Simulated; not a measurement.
**How far is PAW off for SrPd2?**

```yaml
crystal:
  lattice:
    - [0.00000, 3.91300, 3.91300]
    - [3.91300, 0.00000, 3.91300]
    - [3.91300, 3.91300, 0.00000]
  atoms:
    - { symbol: Sr, position: [0.50000, 0.50000, 0.50000] }
    - { symbol: Sr, position: [0.75000, 0.75000, 0.75000] }
    - { symbol: Pd, position: [0.12500, 0.12500, 0.12500] }
    - { symbol: Pd, position: [0.62500, 0.12500, 0.12500] }
    - { symbol: Pd, position: [0.12500, 0.12500, 0.62500] }
    - { symbol: Pd, position: [0.12500, 0.62500, 0.12500] }
```

Atom numbers follow the list: Sr1, Sr2, Pd3, Pd4, Pd5, Pd6.

The conventional cell has a = 7.826 Å, b = 7.826 Å, c = 7.826 Å, α = 90.00°, β = 90.00°, γ = 90.00°. Sr (atom 1) has 12 Pd at 3.24 Å and 4 Sr at 3.39 Å as nearest neighbours. Pd (atom 3) has 6 Pd at 2.77 Å as nearest neighbours.

The cell is COD entry 2310982, as deposited and not checked against the literature; nothing was relaxed.

Spin polarisation is left out, and whether a magnetic state lies lower isn't shown here.

All numbers are computed: DFT, PBE, PAW with the program's default frozen-core files, scalar-relativistic; DFT, PBE, all-electron PAW with datasets made for the crystal, scalar-relativistic; DFT, PBE, all-electron LAPW, scalar-relativistic.

For PAW: a Γ-centred 6×6×6 k mesh, Fermi–Dirac smearing of 0.03 eV, cutoff 420 eV, no spin polarisation. The crystal-made all-electron datasets (AE datasets) take a cutoff of 260 eV at this cell. LAPW targets a basis error of 1 meV/atom. The runs share mesh, smearing and spin set-up. Plane-wave (PAW) pressures include the program's estimate of the Pulay term.

Stress and pressure are positive in compression.

No spin–orbit coupling: at heavy atoms the gradients can be off by tens of per cent for that reason.

In a metal, gradients converge slowly with the k mesh: the values move by tens of per cent from one mesh to another, at times in sign, so only the comparison on one mesh counts.

Levels count from the Fermi level.

```csv
quantity,PAW,AE datasets,LAPW
pressure (GPa),3.61,3.58,3.58
highest filled level at L (eV),-0.034,-0.033,-0.033
lowest empty level at L (eV),1.565,1.564,1.564
highest filled level at X (eV),-1.432,-1.432,-1.432
lowest empty level at X (eV),0.781,0.781,0.781
highest filled level at Γ (eV),-0.033,-0.033,-0.033
lowest empty level at Γ (eV),0.441,0.442,0.442
field gradient Vzz at Pd3 (10²¹ V/m²),-10.81,-10.55,–
```

PAW's pressure differs from the LAPW value by +0.03 GPa.

Time and hardware: 3 timed runs behind this (inputs of 6 atoms) needed 20 to 91 s of wall time each, on 2 threads (processor not recorded). The program was a development build.
